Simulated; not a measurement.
# Nd on a Ba site in BaZrO3: two starts of the same cell

Computed with a plane-wave PAW code (scalar-relativistic, PAW set soft_2): PBE+U (Nd 6 eV), collinear spin, 420 eV cutoff, k-mesh 2×2×2 shifted by half a step.

The host crystal:

```xyz
5
Lattice="4.2268 0.0000 0.0000 0.0000 4.2268 0.0000 0.0000 0.0000 4.2268" Properties=species:S:1:pos:R:3 pbc="T T T"
Ba    0.0000    0.0000    0.0000
Zr    2.1134    2.1134    2.1134
O     2.1134    0.0000    2.1134
O     2.1134    2.1134    0.0000
O     0.0000    2.1134    2.1134
```

The dopant sits at (0.000, 0.000, 0.000) in fractions of that cell, in a supercell of 20 atoms (matrix rows [[-1,1,1],[1,-1,1],[1,1,-1]]). It takes 1 of 4 such atoms, so the crystal is heavily doped. The two runs start Nd with different moments and its neighbours at different distances; then the atoms relax.

```tsv
start	starting moment on Nd (μB)	final moment along the start's (μB)	moment of the cell (μB)	4f electrons (Löwdin, with covalent weight)	nearest neighbours (Å)	gap on the mesh (eV)	carrier in a band of the host
first (2.94 to 3.09 Å to the neighbours)	4	3.80	4.00	4.0	12 O at 2.83 to 3.10	1.42	no
second (2.73 to 3.07 Å to the neighbours)	3	3.79	4.00	4.0	12 O at 2.81 to 3.07	1.40	no
```

**Question.** Which start ends lower?

**Answer.** Neither: both end within 0.01 eV, with a moment that matches Nd2+ (4f4).

Caveats: open f or d shells may hold a state above the lowest; the supercell is small; one random start near the defect, so other minima are possible; a known weakness of the program can leave open 4f or 5f shells on a higher state.

Run times: 6 of the runs behind this took 1.2 s to 2.5 min of wall time each (median 7.2 s), on 8 threads of Arm Neoverse V1. Among them: PBE single point (20 atoms), 1.2 s; PBE cell relaxation (5 atoms), 2.3 s; PBE phonon run, 12 s; PBE+U relaxation (2 runs, 20 atoms), 2 to 2.5 min each. Each time covers all that its run computed. The machines were shared with other jobs. The program was a development build.
